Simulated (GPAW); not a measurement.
# Cu2O (Cuprite) (Pn-3m) in GPAW: further runs

Aim: see how the results for Cu2O (Cuprite) move with the level of theory and the settings. Levels: PBEsol, BLYP, PBE. Tasks: equation of state, band structure.

Program: GPAW 26.7.0. These are calculated values, not measurements. Logs are shortened: lines on timing, memory, paths and dates and some standing lists are left out, and cuts for length are marked. The log counts tension as positive stress, the text compression.

**Experimental background.**

From “Phonons, Nature of Bonding and Their Relation to Anomalous Thermal Expansion Behavior of M2O (M=Au, Ag, Cu)”, 2013, arxiv:1311.4701, for a bulk crystal of Cu2O: bulk modulus 112 GPa.

“Importance of surface oxygen vacancies for ultrafast hot carrier relaxation and transport in Cu2O”, 2021, arxiv:2103.03167 quotes, for a bulk crystal of Cu2O: band gap 2.17 eV (direct).

How close the calculation comes is told below.

### 1 Starting point

Symmetry: Pn-3m, No. 224, cubic system. The conventional cell has a = 4.260 Å, b = 4.260 Å, c = 4.260 Å, α = 90.00°, β = 90.00°, γ = 90.00°. Cu (site symmetry -3m) has 2 O at 1.84 Å as nearest neighbours. Around O (site symmetry -43m) lie 4 Cu at 1.84 Å.

### 2 Equation of state, PBEsol

run.py

```python
from ase.eos import EquationOfState
from ase.io import Trajectory, read
from ase.units import GPa
from gpaw import GPAW, PW, setup_paths

setup_paths.insert(0, '.')

atoms = read('Cu2O.cif')

traj = Trajectory('eos.traj', 'w')
volumes, energies = [], []
for x in [0.94, 0.96, 0.98, 1.0, 1.02, 1.04, 1.06]:
    a = atoms.copy()
    a.set_cell(atoms.cell * x**(1 / 3), scale_atoms=True)
    calc = GPAW(mode=PW(800),
                xc='PBEsol',
                kpts={'size': (5, 5, 5), 'gamma': True},
                occupations={'name': 'fermi-dirac', 'width': 0.05},
                nbands=51,
                convergence={'density': 1e-05, 'energy': 1e-05},
                maxiter=150,
                txt=f'eos-{x:.2f}.txt')
    a.calc = calc
    energies.append(a.get_potential_energy(force_consistent=True))
    volumes.append(a.get_volume())
    p = -a.get_stress()[:3].mean() / GPa
    calc.write(f'eos-{x:.2f}.gpw')
    traj.write(a)
    print(f'{x:.2f} {volumes[-1]:10.4f} A^3 {energies[-1]:14.6f} eV {p:9.3f} GPa', flush=True)

v0, e0, B = EquationOfState(volumes, energies, eos='birchmurnaghan').fit()
print(f'V0 = {v0:.4f} A^3, E0 = {e0:.6f} eV, B0 = {B / GPa:.2f} GPa')
```

Cu2O.cif

```cif
data_Cu2O
_cell_length_a 4.26000000
_cell_length_b 4.26000000
_cell_length_c 4.26000000
_cell_angle_alpha 90.00000000
_cell_angle_beta 90.00000000
_cell_angle_gamma 90.00000000
_space_group_name_H-M_alt 'Pn-3m'
_space_group_name_Hall 'P 4n 2 3 -1n'
_space_group_IT_number 224
loop_
_space_group_symop_operation_xyz
'x,y,z'
'-y+1/2,x+1/2,z+1/2'
'-x,-y,z'
'y+1/2,-x+1/2,z+1/2'
'x,-y,-z'
'-y+1/2,-x+1/2,-z+1/2'
'-x,y,-z'
'y+1/2,x+1/2,-z+1/2'
'z,x,y'
'z+1/2,-y+1/2,x+1/2'
'z,-x,-y'
'z+1/2,y+1/2,-x+1/2'
'-z,x,-y'
'-z+1/2,-y+1/2,-x+1/2'
'-z,-x,y'
'-z+1/2,y+1/2,x+1/2'
'y,z,x'
'x+1/2,z+1/2,-y+1/2'
'-y,z,-x'
'-x+1/2,z+1/2,y+1/2'
'-y,-z,x'
'-x+1/2,-z+1/2,-y+1/2'
'y,-z,-x'
'x+1/2,-z+1/2,y+1/2'
'-x+1/2,-y+1/2,-z+1/2'
'y,-x,-z'
'x+1/2,y+1/2,-z+1/2'
'-y,x,-z'
'-x+1/2,y+1/2,z+1/2'
'y,x,z'
'x+1/2,-y+1/2,z+1/2'
'-y,-x,z'
'-z+1/2,-x+1/2,-y+1/2'
'-z,y,-x'
'-z+1/2,x+1/2,y+1/2'
'-z,-y,x'
'z+1/2,-x+1/2,y+1/2'
'z,y,x'
'z+1/2,x+1/2,-y+1/2'
'z,-y,-x'
'-y+1/2,-z+1/2,-x+1/2'
'-x,-z,y'
'y+1/2,-z+1/2,x+1/2'
'x,-z,-y'
'y+1/2,z+1/2,-x+1/2'
'x,z,y'
'-y+1/2,z+1/2,x+1/2'
'-x,z,-y'
loop_
_atom_site_label
_atom_site_type_symbol
_atom_site_symmetry_multiplicity
_atom_site_Wyckoff_symbol
_atom_site_fract_x
_atom_site_fract_y
_atom_site_fract_z
_atom_site_occupancy
Cu1 Cu 4 b 0.7500000000 0.2500000000 0.7500000000 1
O1 O 2 a 0.5000000000 0.5000000000 0.5000000000 1
```

Potentials or basis: PAW data sets generated in the run's folder for this functional, pw.

Run with:

```console
> gpaw-setup -f PBEsol Cu O
> OMP_NUM_THREADS=1 python run.py
```

Log:

```text
__  _  _
 | _ |_)|_||  |
 |__||  | ||/\| - 26.7.0

Input parameters:
  mode=PW(ecut=800.0),
  convergence={'density': 1e-05, 'energy': 1e-05},
  kpts=MonkhorstPack(size=(5, 5, 5), gamma=True),
  maxiter=150,
  nbands=51,
  occupations=Occupations(name='fermi-dirac', width=0.05),
  xc=XC(name='PBEsol')

Diagonalizing LCAO Hamiltonian
Converting LCAO to pw mode
    .---------.
   /|         |
  / | Cu      |
 *  |         |
 |  |  O CuCu |
 |  .---------.
 | /Cu       /
 |/         /
 O---------*

Atoms  # Å, Bohr magnetons
|   | symbol |        x |        y |        z |    initial magnetic moments |
|---|--------|----------|----------|----------|-----------------------------|
| 0 |     Cu | 3.129778 | 1.043259 | 3.129778 | ( 0.0000,  0.0000,  0.0000) |
| 1 |     Cu | 1.043259 | 1.043259 | 1.043259 | ( 0.0000,  0.0000,  0.0000) |
| 2 |     Cu | 1.043259 | 3.129778 | 3.129778 | ( 0.0000,  0.0000,  0.0000) |
| 3 |     Cu | 3.129778 | 3.129778 | 1.043259 | ( 0.0000,  0.0000,  0.0000) |
| 4 |      O | 2.086518 | 2.086518 | 2.086518 | ( 0.0000,  0.0000,  0.0000) |
| 5 |      O | 0.000000 | 0.000000 | 0.000000 | ( 0.0000,  0.0000,  0.0000) |

Unit cell  # Å
| periodic |        x |        y |        z |  lengths |    angles |
|----------|----------|----------|----------|----------|-----------|
|      yes | 4.173037 | 0.000000 | 0.000000 | 4.173037 | 90.000000 |
|      yes | 0.000000 | 4.173037 | 0.000000 | 4.173037 | 90.000000 |
|      yes | 0.000000 | 0.000000 | 4.173037 | 4.173037 | 90.000000 |

Number of symmetries: 24
Symmetry operations  # r_c * U_cc + t_c -> r_c
|    | kind |            matrix            |
|----|------|------------------------------|
|  0 |  E   |  1, 0, 0,  0, 1, 0,  0, 0, 1 |
|  1 |  σ   |  1, 0, 0,  0, 0, 1,  0, 1, 0 |
|  2 |  σ   |  1, 0, 0,  0, 0,-1,  0,-1, 0 |
|  3 |  C2  |  1, 0, 0,  0,-1, 0,  0, 0,-1 |
|  4 |  σ   |  0, 1, 0,  1, 0, 0,  0, 0, 1 |
|  5 |  C3  |  0, 1, 0,  0, 0, 1,  1, 0, 0 |
|  6 |  C3  |  0, 1, 0,  0, 0,-1, -1, 0, 0 |
|  7 |  S4  |  0, 1, 0, -1, 0, 0,  0, 0,-1 |
|  8 |  C3  |  0, 0, 1,  1, 0, 0,  0, 1, 0 |
|  9 |  σ   |  0, 0, 1,  0, 1, 0,  1, 0, 0 |
| 10 |  S4  |  0, 0, 1,  0,-1, 0, -1, 0, 0 |
| 11 |  C3  |  0, 0, 1, -1, 0, 0,  0,-1, 0 |
| 12 |  C3  |  0, 0,-1,  1, 0, 0,  0,-1, 0 |
| 13 |  σ   |  0, 0,-1,  0, 1, 0, -1, 0, 0 |
| 14 |  S4  |  0, 0,-1,  0,-1, 0,  1, 0, 0 |
| 15 |  C3  |  0, 0,-1, -1, 0, 0,  0, 1, 0 |
| 16 |  S4  |  0,-1, 0,  1, 0, 0,  0, 0,-1 |
| 17 |  C3  |  0,-1, 0,  0, 0, 1, -1, 0, 0 |
| 18 |  C3  |  0,-1, 0,  0, 0,-1,  1, 0, 0 |
| 19 |  σ   |  0,-1, 0, -1, 0, 0,  0, 0, 1 |
| 20 |  C2  | -1, 0, 0,  0, 1, 0,  0, 0,-1 |
| 21 |  S4  | -1, 0, 0,  0, 0, 1,  0,-1, 0 |
| 22 |  S4  | -1, 0, 0,  0, 0,-1,  0, 1, 0 |
| 23 |  C2  | -1, 0, 0,  0,-1, 0,  0, 0, 1 |

BZ-sampling:
  Number of BZ points: 125
  Number of IBZ points: 10

  Monkhorst-Pack size: [5, 5, 5]
  Monkhorst-Pack shift: [0, 0, 0]

K-points  # in reciprocal-cell coordinates
|   |                                coordinates |     weight |
|---|--------------------------------------------|------------|
| 0 | (  0.00000000,   0.00000000,   0.00000000) | 0.00800000 |
| 1 | (  0.20000000,   0.00000000,   0.00000000) | 0.04800000 |
| 2 | (  0.20000000,   0.20000000,   0.00000000) | 0.09600000 |
| 3 | (  0.20000000,   0.20000000,   0.20000000) | 0.06400000 |
| 4 | (  0.40000000,   0.00000000,   0.00000000) | 0.04800000 |
| 5 | (  0.40000000,   0.20000000,   0.00000000) | 0.19200000 |
| 6 | (  0.40000000,   0.20000000,   0.20000000) | 0.19200000 |
| 7 | (  0.40000000,   0.40000000,   0.00000000) | 0.09600000 |
| 8 | (  0.40000000,   0.40000000,   0.20000000) | 0.19200000 |
| 9 | (  0.40000000,   0.40000000,   0.40000000) | 0.06400000 |

Plane wave coefficients: 3759
Cutoff: 800.0 eV

Spin-components: 1 (collinear spins)
Bands:           51
Projectors:      34
Spin-degeneracy: 2
Datatype:        complex128

Parallelization:
  kpt:    1
  domain: 1
  band:   1

Density:
  Valence electrons: 56.0
  Components: 1
  Grid points: [28 28 28]
  Charge: 0.0  # |e|

Potential:
  Grid points: [28 28 28]

species:
  Cu:
    name:    Copper
    Z:       29.0
    valence: 11
    core:    18
    charge:  0.0  # [|e|]
    compensation charges:
      type: gauss
      rc: 0.33  # [Å]
      lmax: 2
    cutoffs:
      filter: 2.06  # [Å]
      core: 2.43  # [Å]
    projectors
    | kind |    occ | energy [eV] | rcut [Å] |
    |------|--------|-------------|----------|
    |   4s |  1.000 |      -4.607 |    1.164 |
    |   4p |  0.000 |      -0.637 |    1.164 |
    |   3d | 10.000 |      -5.060 |    1.058 |
    |    s |        |      22.604 |    1.164 |
    |    p |        |      26.574 |    1.164 |
    |    d |        |      22.151 |    1.058 |

    Using partial waves for Cu as LCAO basis

  O:
    name:    Oxygen
    Z:       8.0
    valence: 6
    core:    2
    charge:  0.0  # [|e|]
    compensation charges:
      type: gauss
      rc: 0.21  # [Å]
      lmax: 2
    cutoffs:
      filter: 1.17  # [Å]
      core: 0.83  # [Å]
    projectors
    | kind |    occ | energy [eV] | rcut [Å] |
    |------|--------|-------------|----------|
    |   2s |  2.000 |     -23.808 |    0.688 |
    |   2p |  4.000 |      -8.972 |    0.598 |
    |    s |        |       3.404 |    0.688 |
    |    p |        |      18.239 |    0.598 |
    |    d |        |       0.000 |    0.619 |

    Using partial waves for O as LCAO basis

Reference energy: -184005.855833  # eV

eigensolver:
  PPCG
  Converge bands: occupied
  niter=2

density mixing:
  MSR1-Mixer
  Pratt-step length: 0.05
  Maximum mixing coefficient: 0.75
  Old densities: 10
  SVD Regularization: 0.005
  Good broyden scale: 1.0
  Trust region scale: 1.0
  Backstep threshold: 4.0
  History deletion threshold: 6.0
  Fourier metric: weight=20.0, sigma=0.015

occupation numbers:
  Fermi-Dirac:
    width: 0.0500  # eV

poisson solver:
  ecut: 6400.0  # eV

xc functional:
  name: PBEsol with 2 nearest neighbor stencil

convergence criteria:
- Maximum integral of absolute [dens]ity change: 1e-05 electrons / valence electron
- Maximum [total energy] change in last 3 cyles: 1e-05 eV / valence electron
- Maximum integral of absolute [eigenst]ate change: 4e-08 eV^2 / valence electron
maximum number of iterations: 150

SCF iterations
|iter     | |      energy | eigst |  dens |
|---------|-|-------------|-------|-------|
|iter:   1| |  -35.969959 | +0.47 |       |
|iter:   2| |  -33.549367 | -1.48 | -0.96 |
|iter:   3| |  -29.990992 | -1.09 | -1.06 |
|iter:   4| |  -29.910455 | -2.86 | -1.72 |
|iter:   5| |  -29.877171 | -3.64 | -1.90 |
|iter:   6| |  -29.873649 | -4.18 | -2.38 |
|iter:   7| |  -29.873640 | -5.83 | -3.18 |
|iter:   8| |  -29.873653c| -5.84 | -3.68 |
|iter:   9| |  -29.873645c| -6.40 | -4.07 |
|iter:  10| |  -29.873645c| -8.46c| -4.59 |
|iter:  11| |  -29.873645c| -7.43c| -4.75 |
|iter:  12| |  -29.873645c| -8.47c| -5.89c|

Converged in 12 steps
Energy contributions relative to reference atoms: (reference = -184005.855833)

Energy contributions:
  Kinetic:          -7.787108
  Coulomb:          -1.013591
  Zero:              0.802837
  External:          0.000000
  Xc:              -21.875764
  Entropy:          -0.000037
  Spinorbit:         0.000000
  ----------------------------
  Free energy:     -29.873663
  Extrapolated:    -29.873645

dipole moment: (-11.689253, -11.689253, -11.689253)  # |e|*Ang

Fermi level: 6.299
Eigenvalues  # (at kpt = [0.000, 0.000, 0.000])
| band index |      eig [eV] | occ [0-2] |
|------------|---------------|-----------|
|          0 |       -14.659 |     2.000 |
|        ... |               |           |
|         20 |         3.986 |     2.000 |
|         21 |         3.986 |     2.000 |
|         22 |         4.206 |     2.000 |
|         23 |         4.206 |     2.000 |
|         24 |         4.206 |     2.000 |
|         25 |         5.930 |     1.999 |
|         26 |         5.930 |     1.999 |
|         27 |         5.930 |     1.999 |
|         28 |         6.593 |     0.006 |
|         29 |         6.873 |     0.000 |
|         30 |         6.873 |     0.000 |
|         31 |        14.204 |     0.000 |
|         32 |        14.204 |     0.000 |
|         33 |        14.204 |     0.000 |
|         34 |        15.393 |     0.000 |
|         35 |        15.393 |     0.000 |
|        ... |               |           |
|         50 |        29.897 |     0.000 |

Gap: 0.663 eV
Transition (v -> c):
  (s=0, k=0, n=27, [0.00, 0.00, 0.00]) -> (s=0, k=0, n=28, [0.00, 0.00, 0.00])
No difference between direct/indirect transitions

Stress tensor  # eV/Ang^3
|         x |         y |         z |
|-----------|-----------|-----------|
| -0.051324 |  0.000000 |  0.000000 |
|  0.000000 | -0.051324 | -0.000000 |
|  0.000000 | -0.000000 | -0.051324 |

# Writing to eos-0.94.gpw (mode='')
```

It took 5.6 min on 1 thread of Arm Neoverse V1, shared host; peak memory 0.37 GiB.

Results:

```yaml
Equilibrium_volume: 12.87 Å³/atom
Bulk_modulus: 128 GPa
Pressure_derivative_of_the_bulk_modulus: 4.7
```

Energy against volume, from the lowest point:
| volume (Å³/atom) | energy (meV/atom) |
| --- | --- |
| 12.112 | 20.06 |
| 12.369 | 8.42 |
| 12.627 | 1.95 |
| 12.885 | 0.00 |
| 13.142 | 2.17 |
| 13.400 | 8.08 |
| 13.658 | 17.12 |

Caveat: with these Cu and Au data sets, volumes or pressures lay over 1.5 % or 2 GPa off other programs in two to four cells of ten; the run has no spin polarisation.

### 3 Band structure, BLYP

run.py

```python
from ase import Atoms
from ase.dft.bandgap import bandgap
from ase.io import write
from ase.units import GPa
from gpaw import GPAW, PW, setup_paths

setup_paths.insert(0, '.')

atoms = Atoms(['Cu', 'Cu', 'Cu', 'Cu', 'O', 'O'],
              cell=[[4.26, 0.0, 0.0],
                    [0.0, 4.26, 0.0],
                    [0.0, 0.0, 4.26]],
              scaled_positions=[[0.75, 0.25, 0.75],
                                [0.75, 0.75, 0.25],
                                [0.25, 0.75, 0.75],
                                [0.25, 0.25, 0.25],
                                [0.5, 0.5, 0.5],
                                [0.0, 0.0, 0.0]],
              pbc=True)

calc = GPAW(mode=PW(800),
            xc='BLYP',
            kpts={'size': (5, 5, 5), 'gamma': True},
            occupations={'name': 'fermi-dirac', 'width': 0.05},
            nbands=51,
            convergence={'density': 1e-05, 'energy': 1e-05},
            eigensolver='davidson',
            maxiter=150,
            txt='gpaw.txt')
atoms.calc = calc
energy = atoms.get_potential_energy()
forces = atoms.get_forces()
stress = atoms.get_stress()
calc.write('gs.gpw')
write('result.traj', atoms)
print(f'Energy: {energy:.6f} eV')
print('Forces (eV/A):')
print(forces.round(4))
print('Stress (GPa):', (stress / GPa).round(3))
print('Fermi level:', round(calc.get_fermi_level(), 4), 'eV')
print(f'Gap: {bandgap(calc)[0]:.4f} eV, direct: {bandgap(calc, direct=True)[0]:.4f} eV')

path = atoms.cell.bandpath('GXMGRX,MR', npoints=80, eps=1e-4)
bs_calc = calc.fixed_density(kpts=path, symmetry='off', nbands=72,
                             convergence={'bands': 'CBM+6.0', 'eigenstates': 1e-6}, txt='bands.txt')
bs = bs_calc.band_structure()
bs.write('bs.json')
print(f'Gap on the path: {bandgap(bs_calc)[0]:.4f} eV')
```

Potentials or basis: PAW data sets generated in the run's folder for this functional, pw.

Run with:

```console
> gpaw-setup -f BLYP Cu O
> OMP_NUM_THREADS=1 python run.py
```

It took 5 min on 1 thread of Arm Neoverse V1, shared host; peak memory 0.7 GiB.

Results (log left out):

| Quantity | Value |
| --- | --- |
| Free energy | -24.9664 eV |
| Pressure | 8.8 GPa |
| Band gap on the k mesh | 0.67 eV, direct |
| Band gap along the path | 0.67 eV, direct |

Levels at the corners of the path, in eV from the valence-band top:
| point | band 24 | band 25 | band 26 | band 27 | band 28 | band 29 | band 30 | band 31 | band 32 | band 33 |
| --- | --- | --- | --- | --- | --- | --- | --- | --- | --- | --- |
| Γ | -1.57 | -1.57 | 0.00 | 0.00 | 0.00 | 0.67 | 1.45 | 1.45 | 7.98 | 7.98 |
| X | -1.69 | -1.19 | -1.19 | -0.39 | -0.39 | 2.39 | 2.39 | 4.40 | 4.40 | 7.38 |
| M | -1.48 | -1.21 | -1.21 | -0.65 | -0.65 | 2.09 | 2.09 | 3.99 | 3.99 | 6.89 |
| Γ | -1.57 | -1.57 | 0.00 | 0.00 | 0.00 | 0.67 | 1.45 | 1.45 | 7.98 | 7.98 |
| R | -1.63 | -0.95 | -0.58 | -0.58 | -0.58 | 2.66 | 2.66 | 2.66 | 4.97 | 4.97 |
| X | -1.69 | -1.19 | -1.19 | -0.39 | -0.39 | 2.39 | 2.39 | 4.40 | 4.40 | 7.38 |
| M | -1.48 | -1.21 | -1.21 | -0.65 | -0.65 | 2.09 | 2.09 | 3.99 | 3.99 | 6.89 |
| R | -1.63 | -0.95 | -0.58 | -0.58 | -0.58 | 2.66 | 2.66 | 2.66 | 4.97 | 4.97 |

Caveat: with these Cu and Au data sets, volumes or pressures lay over 1.5 % or 2 GPa off other programs in two to four cells of ten.

### 4 Equation of state, PBE

run.py

```python
from ase.eos import EquationOfState
from ase.io import Trajectory, read
from ase.units import GPa
from gpaw import GPAW, PW

atoms = read('Cu2O.xyz')

traj = Trajectory('eos.traj', 'w')
volumes, energies = [], []
for x in [0.94, 0.96, 0.98, 1.0, 1.02, 1.04, 1.06]:
    a = atoms.copy()
    a.set_cell(atoms.cell * x**(1 / 3), scale_atoms=True)
    calc = GPAW(mode=PW(800),
                xc='PBE',
                kpts={'size': (5, 5, 5), 'gamma': True},
                occupations={'name': 'fermi-dirac', 'width': 0.05},
                nbands=51,
                convergence={'density': 1e-05, 'energy': 1e-05},
                maxiter=150,
                txt=f'eos-{x:.2f}.txt')
    a.calc = calc
    energies.append(a.get_potential_energy(force_consistent=True))
    volumes.append(a.get_volume())
    p = -a.get_stress()[:3].mean() / GPa
    calc.write(f'eos-{x:.2f}.gpw')
    traj.write(a)
    print(f'{x:.2f} {volumes[-1]:10.4f} A^3 {energies[-1]:14.6f} eV {p:9.3f} GPa', flush=True)

v0, e0, B = EquationOfState(volumes, energies, eos='birchmurnaghan').fit()
print(f'V0 = {v0:.4f} A^3, E0 = {e0:.6f} eV, B0 = {B / GPa:.2f} GPa')
```

Cu2O.xyz

```xyz
6
Lattice="4.2600000000 0.0000000000 0.0000000000 0.0000000000 4.2600000000 0.0000000000 0.0000000000 0.0000000000 4.2600000000" Properties=species:S:1:pos:R:3 pbc="T T T"
Cu     3.1950000000      1.0650000000      3.1950000000
Cu     3.1950000000      3.1950000000      1.0650000000
Cu     1.0650000000      3.1950000000      3.1950000000
Cu     1.0650000000      1.0650000000      1.0650000000
O      2.1300000000      2.1300000000      2.1300000000
O      0.0000000000      0.0000000000      0.0000000000
```

Potentials or basis: GPAW PAW data sets (gpaw-data 1.2.1), pw.

Run with:

```console
> OMP_NUM_THREADS=1 python run.py
```

Run time: 5.5 min. Hardware: 1 thread of Arm Neoverse V1, shared host; peak memory 0.36 GiB.

The run converged. Its results:

```yaml
Equilibrium_volume: 13.53 Å³/atom
Bulk_modulus: 111 GPa
Pressure_derivative_of_the_bulk_modulus: 4.7
```

Energy against volume, from the lowest point:
| volume (Å³/atom) | energy (meV/atom) |
| --- | --- |
| 12.112 | 62.95 |
| 12.369 | 40.37 |
| 12.627 | 23.36 |
| 12.885 | 11.26 |
| 13.142 | 3.64 |
| 13.400 | 0.06 |
| 13.658 | 0.00 |

Caveat: with these Cu and Au data sets, volumes or pressures lay over 1.5 % or 2 GPa off other programs in two to four cells of ten; the run has no spin polarisation.

### 5 Overview

| task | level | potentials or basis | eigensolver | band path | band points | V0 of scaled cells (Å³/atom) | B0 (GPa) |
| --- | --- | --- | --- | --- | --- | --- | --- |
| equation of state | PBEsol | PAW data sets generated in the run's folder for this functional, pw | - | - | - | 12.87 | 128 |
| band structure | BLYP | PAW data sets generated in the run's folder for this functional, pw | davidson | GXMGRX,MR | 80 | - | - |
| equation of state | PBE | GPAW PAW data sets (gpaw-data 1.2.1), pw | - | - | - | 13.53 | 111 |

Alike in all rows: no spin polarisation; cell as given; k mesh 5 × 5 × 5; cutoff (eV) 800; smearing fermi-dirac 0.05 eV.

Caveats: with these Cu and Au data sets, volumes or pressures lay over 1.5 % or 2 GPa off other programs in two to four cells of ten; the run has no spin polarisation (some runs).

Total energies depend on the potentials used, so only differences within one code and one set of settings carry meaning.

### 6 How close it comes

Step 2. Measured bulk modulus of Cu2O: 112 GPa (quoted in “Phonons, Nature of Bonding and Their Relation to Anomalous Thermal Expansion Behavior of M2O (M=Au, Ag, Cu)”, 2013, arxiv:1311.4701). This calculation gives 128 GPa (+14.1 %). The fit is for a static lattice scaled at fixed shape and fixed fractional positions.

Step 3. Measured gap of Cu2O: 2.17 eV (direct; quoted in “Importance of surface oxygen vacancies for ultrafast hot carrier relaxation and transport in Cu2O”, 2021, arxiv:2103.03167). This calculation gives 0.67 eV (-1.50 eV). So large a miss can be the level of theory's own, or it may mean another phase, state or a wrong row. The value is that of BLYP, without temperature or zero-point motion. Semilocal functionals fall short of measured gaps as a rule.

Step 4. Measured bulk modulus of Cu2O: 112 GPa (quoted in “Phonons, Nature of Bonding and Their Relation to Anomalous Thermal Expansion Behavior of M2O (M=Au, Ag, Cu)”, 2013, arxiv:1311.4701). This calculation gives 111 GPa (-1.1 %). The fit is for a static lattice scaled at fixed shape and fixed fractional positions.
